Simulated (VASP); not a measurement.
# Cr in VASP: single point with PBEsol

Aim: the single point of Cr with PBEsol.

Everything below comes from runs of VASP 6.6.1. Logs are shortened: lines on timing, memory, paths and dates and some standing lists are left out, and cuts for length are marked.

### Step 1. The cell of the first run

The cell holds a slab with vacuum, 6 atoms: a = 2.437 Å, b = 2.437 Å, c = 24.950 Å, α = 90.00°, β = 90.00°, γ = 109.47°.

The slab is cut from a database's or a generator's crystal, which needn't be the stable form of the element.

### Step 2. Single point, PBEsol ((1 1 0) slab cut from the bulk)

Input file INCAR:

```
  ALGO = Fast
  DIPOL = 0.5 0.5 0.500
  EDIFF = 1E-7
  ENCUT = 520
  GGA = PS
  IDIPOL = 3
  ISIF = 2
  ISMEAR = 0
  LASPH = True
  LCHARG = False
  LDIPOL = True
  LREAL = False
  LWAVE = False
  NBANDS = 45
  NELM = 100
  PREC = Accurate
  SIGMA = 0.1
```

Input file KPOINTS:

```
k-points
0
Gamma
  15 15 1
```

Input file POSCAR:

```
Cr
1.0
    2.4371427746      0.0000000000      0.0000000000
   -0.8123809249      2.2977602435      0.0000000000
    0.0000000000      0.0000000000     24.9495937134
Cr
6
Direct
    0.5000000000      0.5000000000      0.3006060975
    0.0000000000      0.0000000000      0.3803636585
    0.5000000000      0.5000000000      0.4601212195
    0.0000000000      0.0000000000      0.5398787805
    0.5000000000      0.5000000000      0.6196363415
    0.0000000000      0.0000000000      0.6993939025
```

Potentials or basis: VASP PAW PBE potentials, release 64 (Cr_pv).

Launch:

```bash
$ cat potpaw_PBE.64/Cr_pv/POTCAR > POTCAR
$ mpirun -np 1 vasp_std > vasp.out
```

OUTCAR:

```text
EDIFF = 1E-7
   ENCUT = 520
   GGA = PS
   ISIF = 2
   ISMEAR = 0
   LASPH = True
   LREAL = False
   NELM = 100
   PREC = Accurate

 ion  position               nearest neighbor table
   1  0.500  0.500  0.301-   2 2.44   2 2.44   2 2.81   2 2.81
   2  0.000  0.000  0.380-   1 2.44   3 2.44   1 2.44   3 2.44   1 2.81   3 2.81   1 2.81   3 2.81

   3  0.500  0.500  0.460-   4 2.44   4 2.44   2 2.44   2 2.44   4 2.81   4 2.81   2 2.81   2 2.81

   4  0.000  0.000  0.540-   3 2.44   3 2.44   5 2.44   5 2.44   3 2.81   3 2.81   5 2.81   5 2.81

   5  0.500  0.500  0.620-   4 2.44   6 2.44   4 2.44   6 2.44   4 2.81   6 2.81   4 2.81   6 2.81

   6  0.000  0.000  0.699-   5 2.44   5 2.44   5 2.81   5 2.81

  LATTYP: Found a base centered orthorhombic cell.
 ALAT       =     2.8141700739
 B/A-ratio  =     1.4142135624
 C/A-ratio  =     8.8657021638

  Lattice vectors:

 A1 = (   2.4371427746,   0.0000000000,   0.0000000000)
 A2 = (  -0.8123809249,   2.2977602435,   0.0000000000)
 A3 = (   0.0000000000,   0.0000000000,  24.9495937134)

Analysis of symmetry for initial positions (statically):
=====================================================================
 Subroutine PRICEL returns:
 Original cell was already a primitive cell.

 Routine SETGRP: Setting up the symmetry group for a
 base centered orthorhombic supercell.

 Subroutine GETGRP returns: Found  8 space group operations
 (whereof  4 operations were pure point group operations)
 out of a pool of  8 trial point group operations.

The static configuration has the point symmetry C_2v.
 The point group associated with its full space group is D_2h.

Analysis of symmetry for dynamics (positions and initial velocities):
=====================================================================
 Subroutine PRICEL returns:
 Original cell was already a primitive cell.

 Routine SETGRP: Setting up the symmetry group for a
 base centered orthorhombic supercell.

 Subroutine GETGRP returns: Found  8 space group operations
 (whereof  4 operations were pure point group operations)
 out of a pool of  8 trial point group operations.

The dynamic configuration has the point symmetry C_2v.
 The point group associated with its full space group is D_2h.

 Subroutine INISYM returns: Found  8 space group operations
 (whereof  4 operations are pure point group operations),
 and found     1 'primitive' translations

----------------------------------------------------------------------------------------

                                     Primitive cell

  volume of cell :     139.7170

  direct lattice vectors                    reciprocal lattice vectors
     2.437142775  0.000000000  0.000000000     0.410316544  0.145068805  0.000000000
    -0.812380925  2.297760243  0.000000000     0.000000000  0.435206416  0.000000000
     0.000000000  0.000000000 24.949593713     0.000000000  0.000000000  0.040080813

  length of vectors
     2.437142775  2.437142775 24.949593713     0.435206416  0.435206416  0.040080813

  position of ions in fractional coordinates (direct lattice)
     0.500000000  0.500000000  0.300606098
     0.000000000  0.000000000  0.380363659
     0.500000000  0.500000000  0.460121220
     0.000000000  0.000000000  0.539878780
     0.500000000  0.500000000  0.619636341
     0.000000000  0.000000000  0.699393902

  ion indices of the primitive-cell ions
   primitive index   ion index
                 1           1
                 2           2
                 3           3
                 4           4
                 5           5
                 6           6

----------------------------------------------------------------------------------------

 KPOINTS: k-points

Automatic generation of k-mesh.
 Grid dimensions read from file:
 generate k-points for:   15   15    1

 Generating k-lattice:

  Cartesian coordinates                     Fractional coordinates (reciprocal lattice)
     0.027354436  0.009671254  0.000000000     0.066666667  0.000000000  0.000000000
     0.000000000  0.029013761  0.000000000     0.000000000  0.066666667  0.000000000
     0.000000000  0.000000000  0.040080813     0.000000000  0.000000000  1.000000000

  Length of vectors
     0.029013761  0.029013761  0.040080813

  Shift w.r.t. Gamma in fractional coordinates (k-lattice)
     0.000000000  0.000000000  0.000000000

 Subroutine IBZKPT returns following result:
 ===========================================

 Found     64 irreducible k-points:

 Following reciprocal coordinates:
            Coordinates               Weight
  0.000000  0.000000  0.000000      1.000000
  0.066667 -0.000000  0.000000      4.000000
  0.133333  0.000000  0.000000      4.000000
  0.200000 -0.000000  0.000000      4.000000
  0.266667  0.000000  0.000000      4.000000
  0.333333 -0.000000  0.000000      4.000000
[... 16 lines left out ...]
  0.133333  0.133333  0.000000      2.000000
  0.200000  0.133333  0.000000      4.000000
 [... further k-points ...]
   k-points           NKPTS =     64   k-points in BZ     NKDIM =     64   number of bands    NBANDS=     45
   number of dos      NEDOS =    301   number of ions     NIONS =      6
   total plane-waves  NPLWV =  62208
   dimension x,y,z NGX =    18 NGY =   18 NGZ =  192
   dimension x,y,z NGXF=    36 NGYF=   36 NGZF=  384
   ions per type =               6
   NGX,Y,Z   is equivalent  to a cutoff of  12.28, 12.28, 12.79 a.u.
   NGXF,Y,Z  is equivalent  to a cutoff of  24.56, 24.56, 25.59 a.u.
 SYSTEM =  unknown system
   PREC   = accura    normal or accurate (medium, high low for compatibility)
   ISTART =      0    job   : 0-new  1-cont  2-samecut
   ICHARG =      2    charge: 1-file 2-atom 10-const
   ISPIN  =      1    spin polarized calculation?
   LNONCOLLINEAR =      F non collinear calculations
   LSORBIT =      F    spin-orbit coupling
   LASPH  =      T    aspherical Exc in radial PAW
   ENCUT  =  520.0 eV  38.22 Ry    6.18 a.u.   4.53  4.53 46.39*2*pi/ulx,y,z
   NELM   =    100;   NELMIN=  2; NELMDL= -5     # of ELM steps
   EDIFF  = 0.1E-06   stopping-criterion for ELM
   LREAL  =      F    real-space projection
   EDIFFG = 0.1E-05   stopping-criterion for IOM
   NSW    =      0    number of steps for IOM
   IBRION =     -1    ionic relax: 0-MD 1-quasi-New 2-CG
   NFREE  =      0    steps in history (QN), initial steepest desc. (CG)
   ISIF   =      2    stress and relaxation
   ISYM   =      2    0-nonsym 1-usesym 2-fastsym
   POTIM  = 0.5000    time-step for ionic-motion
   TEBEG  =    0.0;   TEEND  =   0.0 temperature during run
   PSTRESS=    0.0 pullay stress
   NELECT =      72.0000    total number of electrons
   NUPDOWN=      -1.0000    fix difference up-down
   EMIN   =  10.00;   EMAX   =-10.00  energy-range for DOS
   EFERMI =   0.00;   METHOD = LEGACY
   ISMEAR =     0;   SIGMA  =   0.10  broadening in eV -4-tet -1-fermi 0-gaus
   EFERMI_NEDOS =   21; number of points for ismear=-14 and -15
   IALGO  =     68    algorithm
   IMIX   =      4    mixing-type and parameters
     AMIX     =   0.40;   BMIX     =  1.00
     AMIX_MAG =   1.60;   BMIX_MAG =  1.00
  volume/ion in A,a.u.               =      23.29       157.14
  Fermi-wavevector in a.u.,A,eV,Ry     =   1.312510  2.480284 23.438517  1.722682
  Thomas-Fermi vector in A             =   2.442897
   LORBIT       =      0    0 simple, 1 ext, 2 COOP (PROOUT), +10 PAW based schemes
   GGA     = PS    functional components
   LHFCALC =     F    Hartree Fock is set to
   AEXX    =    0.0000 exact exchange contribution
   IVDW    =     0    specifies the selected vdW correction
   LEPSILON=     F    determine dielectric tensor
   LRPA    =     F    only Hartree local field effects (RPA)
 non-spin polarized calculation
 RMM-DIIS sequential band-by-band and
 Gauss-broadening in eV      SIGMA  =   0.10
  energy-cutoff  :      520.00
  volume of cell :      139.72
 maximum number of plane-waves:      3847
 NGX is ok and might be reduce to    18
   NGX =  9   NGY =  9   NGZ = 93

 dipolmoment           0.000000      0.000000     -0.000000 electrons x Angstroem

 number of electron      71.9999953 magnetization

 dipolmoment           0.000000      0.000000      0.000000 electrons x Angstroem

 Free energy of the ion-electron system (eV)
  ---------------------------------------------------
  ext. energy  EPLUGINS =         0.00000000
  ---------------------------------------------------
  free energy    TOTEN  =       -58.91065588 eV

  energy without entropy =      -58.88042561  energy(sigma->0) =      -58.89554074

 E-fermi :   2.9321     XC(G=0):  -7.5987

 val. band max:        2.9281729463   @ k =  -0.4667   0.4000   0.0000
 cond. band min:       2.9410652444   @ k =  -0.2000   0.1333   0.0000
 fundamental gap:      0.0128922981
 Fermi energy:         2.9321142239

 k-point     1 :       0.0000    0.0000    0.0000
  band No.  band energies     occupation
      1     -40.5947      2.00000
      2     -40.4401      2.00000
      3     -40.2158      2.00000
      4     -39.9810      2.00000
      5     -39.9328      2.00000
      6     -39.8799      2.00000
[... 37 lines left out ...]
     44       3.9944      0.00000
     45       4.1138      0.00000

 k-point     2 :       0.0667   -0.0000    0.0000
  band No.  band energies     occupation
      1     -40.5818      2.00000
      2     -40.4337      2.00000
      3     -40.2210      2.00000
      4     -40.0013      2.00000
      5     -39.9421      2.00000
      6     -39.8850      2.00000
[... 37 lines left out ...]
     44       3.9424      0.00000
     45       4.0896      0.00000

 k-point     3 :       0.1333    0.0000    0.0000
  band No.  band energies     occupation
      1     -40.5448      2.00000
      2     -40.4179      2.00000
      3     -40.2413      2.00000
      4     -40.0618      2.00000
      5     -39.9766      2.00000
      6     -39.9104      2.00000
[... 37 lines left out ...]
     44       3.9222      0.00000
     45       3.9645      0.00000

 k-point     4 :       0.2000   -0.0000    0.0000
  band No.  band energies     occupation
      1     -40.4900      2.00000
      2     -40.4041      2.00000
      3     -40.2876      2.00000
      4     -40.1632      2.00000
      5     -40.0405      2.00000
      6     -40.0132      2.00000
[... 901 lines left out ...]
     44       3.7867      0.00000
     45       3.9732      0.00000

 k-point    23 :       0.1333    0.1333    0.0000
  band No.  band energies     occupation
      1     -40.4583      2.00000
      2     -40.3990      2.00000
      3     -40.3036      2.00000
      4     -40.1848      2.00000
      5     -40.0202      2.00000
      6     -39.9900      2.00000
[... 37 lines left out ...]
     44       4.1933      0.00000
     45       4.2542      0.00000

 k-point    24 :       0.2000    0.1333    0.0000
  band No.  band energies     occupation
      1     -40.4150      2.00000
      2     -40.3966      2.00000
      3     -40.3244      2.00000
      4     -40.2600      2.00000
      5     -40.1134      2.00000
      6     -40.0223      2.00000
[... 37 lines left out ...]
     44       4.3086      0.00000
     45       4.3313      0.00000

 [... further k-points ...]

------------------------ aborting loop because EDIFF is reached ----------------------------------------

 vacuum level on the upper side and lower side of the slab       (xc-potential included)        -0.073        -0.073

  FORCE on cell =-STRESS in cart. coord.  units (eV):
  Direction    XX          YY          ZZ          XY          YZ          ZX
  --------------------------------------------------------------------------------------
  -------------------------------------------------------------------------------------
  Total       -3.6559915     -3.4942391     -2.2055712      0.2287524      0.0000000      0.0000000
  in kB      -41.9243754    -40.0695112    -25.2919615      2.6231741      0.0000000      0.0000000
  external PRESSURE =     -35.7619494 kB  Pullay stress =       0.0000000 kB

 VOLUME and BASIS-vectors are now :
 -----------------------------------------------------------------------------
  energy-cutoff  :      520.00
  volume of cell :      139.72
      direct lattice vectors                 reciprocal lattice vectors
     2.437142775  0.000000000  0.000000000     0.410316544  0.145068805  0.000000000
    -0.812380925  2.297760243  0.000000000     0.000000000  0.435206416  0.000000000
     0.000000000  0.000000000 24.949593713     0.000000000  0.000000000  0.040080813

 POSITION                                       TOTAL-FORCE (eV/Angst)
 -----------------------------------------------------------------------------------
      0.81238      1.14888      7.50000         0.000000      0.000000      0.517618
      0.00000      0.00000      9.48992         0.000000      0.000000     -0.507543
      0.81238      1.14888     11.47984        -0.000000      0.000000      0.023618
      0.00000      0.00000     13.46976        -0.000000      0.000000     -0.023618
      0.81238      1.14888     15.45967         0.000000      0.000000      0.507543
      0.00000      0.00000     17.44959        -0.000000      0.000000     -0.517618
 -----------------------------------------------------------------------------------
    total drift:                                0.000000      0.000000      0.000000

  FREE ENERGIE OF THE ION-ELECTRON SYSTEM (eV)
  ---------------------------------------------------
  free  energy   TOTEN  =       -58.9106558770 eV

  energy  without entropy=      -58.8804256071  energy(sigma->0) =      -58.89554074

 vacuum level on the upper side and lower side of the slab         7.894         7.894
```

It took 15 min on 1 thread of Intel Xeon Platinum 8559C (Emerald Rapids), shared host; peak memory 0.42 GiB.

Results:

| Property | Result |
| --- | --- |
| Free energy | -58.9107 eV |
| Largest force | 0.518 eV/Å |
| Band gap on the k mesh | none (metal or under the smearing width) |

Forces on the atoms (eV/Å):
```
Cr   0.000  0.000  0.518
Cr   0.000  0.000 -0.508
Cr   0.000  0.000  0.024
Cr   0.000  0.000 -0.024
Cr   0.000  0.000  0.508
Cr   0.000  0.000 -0.518
```

Levels at points of the mesh, in eV from the Fermi level:
```tsv
k point	band 33	band 34	band 35	band 36	band 37	band 38	band 39	band 40
(0.00, 0.00, 0.00)	-1.03	-0.97	-0.79	-0.67	-0.27	0.21	0.52	0.84
```

Caveat: the PAW data sets were made with another functional, which shifts forces and pressure a little; the run has no spin polarisation. Spin polarisation is off, so any magnetic state and its effect on volume and gap are missing.
